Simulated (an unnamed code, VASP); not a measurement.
# HgTe in VASP and in the unnamed code

```
Hg Te
1.0
     0.00000    3.18000    3.18000
     3.18000    0.00000    3.18000
     3.18000    3.18000    0.00000
Hg Te
1 1
Direct
  0.98352 0.01582 0.01322
  0.50324 0.50903 0.48898
```

Change from the starting cell: atoms moved at random, drawn with an rms of 0.05 Å.

Alike in both runs: task single point; functional PBE; k mesh 7 × 7 × 7; occupations fermi-dirac, width 0.05 eV; no spin polarisation.

|  | VASP | unnamed code |
| --- | --- | --- |
| version | VASP 6.6.1 | unnamed code |
| potentials or method | VASP PAW PBE potentials, release 64 (Hg, Te) | unnamed-code PAW |
| plane-wave cutoff (eV) | 520 | 420 |
| valence electrons in the cell | 18 | 36 |

```tsv
	VASP	unnamed code	unnamed code less VASP
gap on the k mesh at the Fermi level (eV)	none	none	-
pressure (GPa)	-3.5	-3.6	-0.06
largest component of the traceless stress (GPa)	0.17	0.17	-0.002
rms of the force components (eV/Å)	0.042	0.042	-0.0009
```

Atom by atom the forces differ by 0.001 eV/Å (rms over components). A gap of «none» marks a metal or a gap that the smearing closes. The two sets of potentials don't hold the same shells in valence.

Spin-orbit coupling is left out, which matters for the levels of Hg, Te.

How long it took:

|  | VASP | unnamed code |
| --- | --- | --- |
| wall time | not given | 14 s |
| run on | 1 core | 1 thread |
| processor | Intel Xeon Platinum 8488C (Sapphire Rapids) | Intel Xeon at 2.3 GHz |
| launch command | `mpirun -np 1 vasp_std > vasp.out` | `dft run input.yaml --threads 1 --pin off --max-ram 3584MiB --backend cpu --events-out ev --progress --plain --runs-dir out` |

Each time is that of a single run on a host shared with other jobs, which can slow it. A run may also have computed things that aren't shown. The unnamed code was a development build.
